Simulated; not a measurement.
**InP: P interstitial**

These are results of DFT PBE, scalar-relativistic, plane waves, PAW, not measurements. Settings: 420 eV cutoff, 2×2×2 k-mesh, shifted by half a step, Gaussian smearing of 0.01 eV, collinear spin in charge 0, +2 alone.

Host crystal, relaxed:

```cif
data_structure
_symmetry_space_group_name_H-M 'P 1'
_symmetry_Int_Tables_number 1
_cell_length_a 4.2063
_cell_length_b 4.2063
_cell_length_c 6.9051
_cell_angle_alpha 90.000
_cell_angle_beta 90.000
_cell_angle_gamma 120.000
_cell_volume 105.80
loop_
_atom_site_label
_atom_site_type_symbol
_atom_site_fract_x
_atom_site_fract_y
_atom_site_fract_z
_atom_site_occupancy
In1 In 0.66667 0.33333 0.50017 1
In2 In 0.33333 0.66667 0.00017 1
P1 P 0.66667 0.33333 0.87483 1
P2 P 0.33333 0.66667 0.37483 1
```

Supercell of 36 atoms, rows in host cell vectors: 1 -1 1; 1 2 1; -2 -1 1. Atoms relax at the host's cell from a start displaced at random by 0.06 Å near the defect, so other minima may exist. The cell is small, so energies carry finite-size errors of tenths of an eV. The host's Kohn–Sham gap is 0.50 eV. Atoms are taken from and returned to the elements' standard states. Charged cells are corrected for image charges with the computed static dielectric tensor (mean 14.2) and aligned with the host's potential at far atoms (alignment terms reach 0.40 eV). No band-filling term is added, and the Fermi level counts from the host's valence band top.

Defect: P interstitial at (0.000, 0.000, 0.179) of the host cell.

(1) What is the formation energy of the neutral defect?

(2) Does the neutral defect carry a moment, and how do its surroundings relax?

(3) Charges +3, +2, +1, 0 were computed. Which is stable where in the gap?

Answers

(1) 3.27 eV.

(2) It changes the cell's moment by 0.50 μB (a fraction, from partly filled bands). The nearest neighbours before are 3 In at 2.72 Å, 3 P at 2.78 Å, 3 P at 3.21 Å; after relaxation the atoms near the site are 1 P at 2.36 Å, 2 P at 2.37 Å, 2 In at 3.02 Å, 1 In at 3.03 Å; the largest move is 0.46 Å.

(3) Among the charges computed the stable one is +2 at the valence band top, changing to +1 at 0.16 eV. In charge +3, 0 the extra carrier would gain by moving to a band edge of the host, so it isn't bound in the gap. In charge +2, 0 the cell has partly filled bands: a level of the defect may be part filled, the carrier may sit in the host's bands, or levels may cross between the k points, so transitions that involve it are doubtful. Other sites of the defect weren't tried. Levels between neighbouring charges: (+3/+2) -0.25 eV, (+2/+1) 0.16 eV, (+1/0) 0.91 eV.

Run times: 7 of the runs behind this needed 5.6 s to 14 min of wall time each (median 3.2 min), on 1 to 4 threads of Arm Neoverse V1 or Intel Xeon Platinum 8175M (Skylake/Cascade Lake), where recorded. For example: PBE single point (36 atoms), 18 s on 4 threads; PBE relaxation (4 runs, 37 atoms), 3.2 to 14 min each on 4 threads. Launch command of the longest: `dft run input.yaml --threads 4 --pin off --max-ram 10240MiB --backend cpu --events-out ev --progress --plain --runs-dir out`. Each time covers all that its run computed. Some machines were shared, and the program was a development build.
